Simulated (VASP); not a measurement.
# TlCl: restarted molecular dynamics, 2 variants

TlCl, Pm-3m (no. 221), 8 atoms in the cell. PBE, molecular dynamics; PAW potentials Tl, Cl (PBE set).

| Restart from | Temperature at the end (K) | The same without a restart (K) | Potential energy at the end (eV/atom) | The same without a restart (eV/atom) | Electronic steps in the first step after the restart | Time (s) |
|---|---|---|---|---|---|---|
| CONTCAR with velocities, WAVECAR read | 801.0 | 801.0 | -2.93358 | -2.93359 | 4 | 318 |
| CONTCAR with velocities, no WAVECAR | 801.0 | 801.0 | -2.93357 | -2.93359 | 15 | 218 |

Limits: 120 fs of 8 atoms are too short for converged averages; the cell is only 3.8 Å across, so each atom moves in step with near copies of itself.

## Input of the first row

INCAR.step1:
```
ALGO     = Normal         # electronic algorithm
EDIFF    = 1E-6           # SCF threshold, eV
ENCUT    = 260            # plane-wave cutoff, eV
GGA      = PE             # functional
IBRION   = 0              # ionic algorithm
ISIF     = 2              # what is computed and relaxed
ISMEAR   = 0              # smearing method
ISYM     = 0            
KPAR     = 2            
LASPH    = True           # aspherical terms in the spheres
LCHARG   = False          # write CHGCAR
LREAL    = Auto         
LWAVE    = True           # write WAVECAR
MDALGO   = 2            
NELM     = 60             # most SCF steps
NELMIN   = 4            
NSW      = 30             # ionic steps
POTIM    = 2.0            # step
PREC     = Normal         # precision mode
RANDOM_SEED= 759387 0 0   
SIGMA    = 0.05           # smearing width, eV
SMASS    = -3           
TEBEG    = 1600          
```

INCAR.step2, as INCAR.step1 but for:
```
- LWAVE = True
+ LWAVE = False
```

KPOINTS:
```
k-points
0
Gamma
  3 3 1
```

POSCAR.step1:
```
TlCl
1.0
    3.8340000000      0.0000000000      0.0000000000
    0.0000000000      3.8340000000      0.0000000000
    0.0000000000      0.0000000000     15.3360000000
Tl Cl
4 4
Direct
    0.0000000000      0.0000000000      0.0000000000
    0.0000000000      0.0000000000      0.2500000000
    0.0000000000      0.0000000000      0.5000000000
    0.0000000000      0.0000000000      0.7500000000
    0.5000000000      0.5000000000      0.1250000000
    0.5000000000      0.5000000000      0.3750000000
    0.5000000000      0.5000000000      0.6250000000
    0.5000000000      0.5000000000      0.8750000000
```

Commands (each step's output is kept before the next begins):
```
cat potpaw_PBE.64/Tl/POTCAR potpaw_PBE.64/Cl/POTCAR > POTCAR
cp INCAR.step1 INCAR
cp POSCAR.step1 POSCAR
mpirun -np 2 vasp_std > vasp.out
cp CONTCAR POSCAR
cp INCAR.step2 INCAR
mpirun -np 2 vasp_std > vasp.out
```

Changes of the last row against the first:
```
(step 1)
- LWAVE = True
+ LWAVE = False
```

VASP 6.6.1 took 318 s on 2 cores (AMD EPYC 7R43 (Zen 3)), a shared host.
